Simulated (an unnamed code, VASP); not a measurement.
This is a calculation of SbPt for the unnamed code.

Contents of input.yaml:

```yaml
crystal:
  lattice:
    - [4.0358947679, 0.0, 0.0]
    - [-2.017947384, 3.495187396, 0.0]
    - [0.0, 0.0, 5.3583360147]
  atoms:
    - { symbol: Pt, position: [0.0, 0.0, 0.5] }
    - { symbol: Pt, position: [0.0, 0.0, 0.0] }
    - { symbol: Sb, position: [0.6666666667, 0.3333333333, 0.75] }
    - { symbol: Sb, position: [0.3333333333, 0.6666666667, 0.25] }
hamiltonian:
  xc: pbesol
  pseudopotentials: { kind: paw }
kpoints:
  mp_grid: { grid: [8, 8, 5] }
scf:
  occupations: { method: fermi_dirac, width: 0.05 }
output:
  forces: true
  stress: true
  eigenvalues: true
```

Potentials or basis: unnamed-code PAW.

Run with:

```console
$ dft run input.yaml --threads 2 --pin off --max-ram 5632MiB --backend cpu --events-out ev --progress --plain --runs-dir out
```

Translate it to VASP 6.6.1. Potentials there: VASP PAW PBE potentials, release 64 (Pt, Sb).

As run (the cutoff follows the program's own potentials):

The input INCAR:

```
SYSTEM = SbPt
ALGO = Normal
EDIFF = 1E-6
ENCUT = 520
GGA = PS
ISIF = 2
ISMEAR = -1
LASPH = .TRUE.
LCHARG = .FALSE.
LREAL = .FALSE.
LWAVE = .FALSE.
NBANDS = 23
NELM = 60
PREC = Accurate
SIGMA = 0.05
```

Contents of KPOINTS:

```
k-points
0
G
  8 8 5
  0 0 0
```

Contents of POSCAR:

```
SbPt
1.0
    4.0358947679      0.0000000000      0.0000000000
   -2.0179473840      3.4951873960      0.0000000000
    0.0000000000      0.0000000000      5.3583360147
Pt Sb
2 2
Direct
    0.0000000000      0.0000000000      0.5000000000
    0.0000000000      0.0000000000      0.0000000000
    0.6666666667      0.3333333333      0.7500000000
    0.3333333333      0.6666666667      0.2500000000
```

Potentials or basis: VASP PAW PBE potentials, release 64 (Pt, Sb).

Launch:

```sh
$ cat potpaw_PBE.64/Pt/POTCAR potpaw_PBE.64/Sb/POTCAR > POTCAR
$ mpirun -np 1 vasp_std > vasp.out
```

Both were run:

|  | VASP | unnamed code | unnamed code less VASP |
| --- | --- | --- | --- |
| gap on the k mesh at the Fermi level (eV) | none | none | - |
| pressure (GPa) | 14.7 | 14.9 | +0.19 |
| largest component of the traceless stress (GPa) | 0.48 | 0.51 | +0.021 |

A gap of «none» marks a metal or a gap that the smearing closes. The two sets of potentials don't hold the same shells in valence.

Caveats: the PAW data sets were made with another functional, which shifts forces and pressure a little (VASP); the PAW data sets come from PBE, with cores solved anew for the run's functional, which leaves a small shift of forces and pressure (unnamed code). The runs have no spin-orbit coupling, so splittings on Pt, Sb are missing.

How long it took:

|  | unnamed code | VASP |
| --- | --- | --- |
| wall time | 2.6 s | not given |
| run on | 2 threads | 1 core |
| processor | Arm Neoverse V1 | Intel Xeon Platinum 8375C (Ice Lake) |
| launch command | `dft run input.yaml --threads 2 --pin off --max-ram 5632MiB --backend cpu --events-out ev --progress --plain --runs-dir out` | `mpirun -np 1 vasp_std > vasp.out` |

Each time is that of a single run on a host shared with other jobs, which can slow it. A run may also have computed things that aren't shown. The unnamed code was a development build.
